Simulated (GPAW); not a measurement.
**RbCdF3 in GPAW: convergence with bands over the usual count**

Input of the first run (bands over the usual count 0.72); the others differ in this setting and in those tied to it:

run.py

```python
from ase.dft.bandgap import bandgap
from ase.io import read, write
from ase.units import GPa
from gpaw import GPAW, PW, setup_paths

setup_paths.insert(0, '.')

atoms = read('POSCAR')

calc = GPAW(mode=PW(800),
            xc='PBEsol',
            kpts={'size': (5, 5, 5), 'gamma': True},
            occupations={'name': 'fermi-dirac', 'width': 0.05},
            nbands=26,
            convergence={'density': 1e-05, 'energy': 1e-05},
            maxiter=100,
            txt='gpaw.txt')
atoms.calc = calc
energy = atoms.get_potential_energy()
forces = atoms.get_forces()
stress = atoms.get_stress()
calc.write('gs.gpw')
write('result.traj', atoms)
print(f'Energy: {energy:.6f} eV')
print('Forces (eV/A):')
print(forces.round(4))
print('Stress (GPa):', (stress / GPa).round(3))
print('Fermi level:', round(calc.get_fermi_level(), 4), 'eV')
print(f'Gap: {bandgap(calc)[0]:.4f} eV, direct: {bandgap(calc, direct=True)[0]:.4f} eV')
```

Contents of POSCAR:

```
RbCdF3
1.0
    4.4249807300      0.0000000000      0.0000000000
    0.0000000000      4.4249807300      0.0000000000
    0.0000000000      0.0000000000      4.4249807300
Cd Rb F
1 1 3
Direct
    0.5000000000      0.5000000000      0.5000000000
    0.0000000000      0.0000000000      0.0000000000
    0.5000000000      0.5000000000      0.0000000000
    0.5000000000      0.0000000000      0.5000000000
    0.0000000000      0.5000000000      0.5000000000
```

Potentials or basis: PAW data sets generated in the run's folder for this functional, pw.

Launch:

```console
$ gpaw-setup -f PBEsol Cd F Rb
$ OMP_NUM_THREADS=1 python run.py
```

The cell comes from a database or a generator and needn't be the stable form of this composition.

Hardware: 1 thread of Arm Neoverse V1, with other jobs on the host.

| bands over the usual count | energy less the tightest run, at zero smearing (meV/atom) | SCF cycles | CPU time (s) | peak memory (GiB) |
| --- | --- | --- | --- | --- |
| 0.72 | 0.00 | 10 | 28 | 0.2 |
| 0.8 | 0.00 | 10 | 30 | 0.21 |
| 0.9 | 0.00 | 10 | 33 | 0.21 |
| 1 | 0.00 | 10 | 36 | 0.21 |
| 1.3 | 0.00 | 10 | 44 | 0.22 |
| 1.7 | 0.00 | 10 | 55 | 0.24 |
| 2.5 | 0.00 | 11 | 91 | 0.26 |

Against the tightest run, the energy stays within 1 meV/atom from 0.72 on. The tightest run that finished is the yardstick and may itself not be fully converged.

Caveat, for the tightest run too: an odd mesh through Γ misses points on the zone boundary, where band edges often lie.
